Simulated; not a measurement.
## YC2: experiment and calculation

**Measured values to compare with.**

From a printed reference work, data compilation, for a bulk crystal of YC2: lattice constant a 3.664 Å; lattice constant c 6.169 Å.

The results are compared with them further down.

Method: DFT PBE, scalar-relativistic, plane waves, PAW.

Cutoff 420 eV; k points 16×16×16 on the computed 3-atom cell (Γ-centred); Gaussian smearing, width 0.10 eV; no spin polarisation.

Relaxed structure, symmetry kept:

```cif
data_structure
_symmetry_space_group_name_H-M 'I4/mmm'
_symmetry_Int_Tables_number 139
_cell_length_a 3.6769
_cell_length_b 3.6769
_cell_length_c 6.1941
_cell_angle_alpha 90.000
_cell_angle_beta 90.000
_cell_angle_gamma 90.000
_cell_volume 83.74
loop_
_atom_site_label
_atom_site_type_symbol
_atom_site_symmetry_multiplicity
_atom_site_Wyckoff_symbol
_atom_site_fract_x
_atom_site_fract_y
_atom_site_fract_z
_atom_site_occupancy
Y1 Y 2 a 0.00000 0.00000 0.00000 1
C1 C 4 e 0.00000 0.00000 0.39504 1
```

```json
{
 "Space group": "I4/mmm (No. 139)",
 "Volume per atom": "94.2 bohr³",
 "Formation energy from the elements' standard states (uncorrected)": "-0.212 eV/atom",
 "Kohn–Sham band gap": "none (metal)",
 "Density of states at the Fermi level": "0.77 states/eV per cell",
 "Löwdin character within 0.5 eV of the Fermi level": "Y 4d 55 %, C 2p 40 %"
}
```

Against the measured lattice constant a of YC2, 3.664 Å (a printed reference work, data compilation), the calculated 3.677 Å is off by +0.4 %. Against the measured lattice constant c of YC2, 6.169 Å (a printed reference work, data compilation), the calculated 6.194 Å is off by +0.4 %. The calculation is for 0 K without zero-point motion.

Time and hardware: 3 timed runs behind this (inputs of 2 to 4 atoms) took 2.5 to 34 s of wall time each, on one thread of Intel Xeon 6975P-C (Granite Rapids), where recorded. For example: PBE single point, 34 s. Launch command of the longest: `dft run input.yaml --threads 1 --pin off --max-ram 2560MiB --backend cpu --events-out ev --progress --plain --runs-dir out`. Some hosts were shared, and the program was a development build.
